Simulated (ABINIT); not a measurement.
Crystal: MoW.

```xyz
2
Lattice="1.5793 -2.2343 0.0000 1.5793 2.2343 0.0000 0.0000 0.0000 4.4866" Properties=species:S:1:pos:R:3 pbc="T T T"
W     1.5793    0.0000    2.2433
Mo    0.0000    0.0000    0.0000
```

The cell comes from a database or a generator and needn't be the stable form of this composition.

Base run:

| Quantity | Value |
| --- | --- |
| Program | ABINIT 10.8.3 (patched build) |
| Functional | PBE |
| Potentials or basis | JTH PAW PBE v2.0 |
| Cutoff | 435 eV |
| k mesh | 10 × 10 × 6 |
| Occupations | fermi-dirac, width 0.05 eV |
| Spin | no spin polarisation |

Its results: band gap on the k mesh none (metal or under the smearing width); pressure 2.4 GPa.

Task: The run is repeated on the same cell with these changes: functional from PBE to PBEsol; potentials or basis from JTH PAW PBE v2.0 to PseudoDojo NC SR PBEsol v0.4.1 standard; cutoff from 435 eV to 1088 eV. What comes out?

Result: Band gap on the k mesh none (metal or under the smearing width); pressure -5.5 GPa.

Caveats: spin-orbit coupling is left out, which moves the levels of the heavy elements (some runs).

Wall time of the runs with 2 atoms in the input: PBE single point, 24 s on one thread of AMD EPYC 9R45 (Zen 5); PBEsol band structure, 4.3 min on one thread of Intel Xeon 6975P-C (Granite Rapids). Launch command: `abinit run.abi > log 2>&1`. This isn't a like-for-like benchmark. The hosts were shared with other jobs, which can slow a run.
